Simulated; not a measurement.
The system is HgSe.

```xyz
2
Lattice="0.0000 2.9046 2.9046 2.9046 0.0000 2.9046 2.9046 2.9046 0.0000" Properties=species:S:1:pos:R:3 pbc="T T T"
Hg    0.0000    0.0000    0.0000
Se    2.9046    2.9046    2.9046
```

Measurements of this composition are mostly on another form, of space group No. 216.

```yaml
Program: an electronic-structure code
Task: relaxation of cell and atoms
Functional: PBEsol
Dispersion: D4
Potentials_or_basis: built-in PAW
Cutoff: "420 eV (not typed: the program's choice for these potentials)"
k_mesh: 8 × 8 × 8
Occupations: fermi-dirac, width 0.05 eV
Spin: no spin polarisation
```

At the start: volume 24.51 Å³/atom.

**Question.** Where does the relaxation end?

**Answer.** It ends after 5 steps and the volume is 22.30 Å³/atom (-9.0 %); space group Fm-3m (No. 225, to 0.05 Å).

The path:
| step | energy change (eV) | largest force (eV/Å) | volume (Å³) |
| --- | --- | --- | --- |
| 1 | 0.0000 | 0.0000 | 49.01 |
| 2 | -0.0544 | 0.0000 | 42.19 |
| 3 | -0.0870 | 0.0000 | 45.08 |
| 4 | -0.0884 | 0.0000 | 44.60 |
| 5 | -0.0875 | 0.0000 | 44.60 |

Final structure:
```
Hg Se
1.0
     0.00000    2.81465    2.81465
     2.81465    0.00000    2.81465
     2.81465    2.81465    0.00000
Hg Se
1 1
Direct
  0.00000 0.00000 0.00000
  0.50000 0.50000 0.50000
```

Caveat: the plane-wave basis is chosen anew once the cell has moved, so the energies of steps on either side of that aren't comparable; pairwise dispersion overbinds metals, which lowers pressure and volume; the PAW data sets come from PBE, with cores solved anew for the run's functional, which leaves a small shift of forces and pressure.

Cost: the PBEsol+D4 cell relaxation behind this (2 atoms in its input) took 5.9 s (wall time) on 2 threads of Arm Neoverse V1, with a peak memory of 0.34 GiB. Launch command: `dft run input.yaml --threads 2 --pin off --max-ram 5632MiB --backend cpu --events-out ev --progress --plain --runs-dir out`. The host was shared, and the program was a development build.
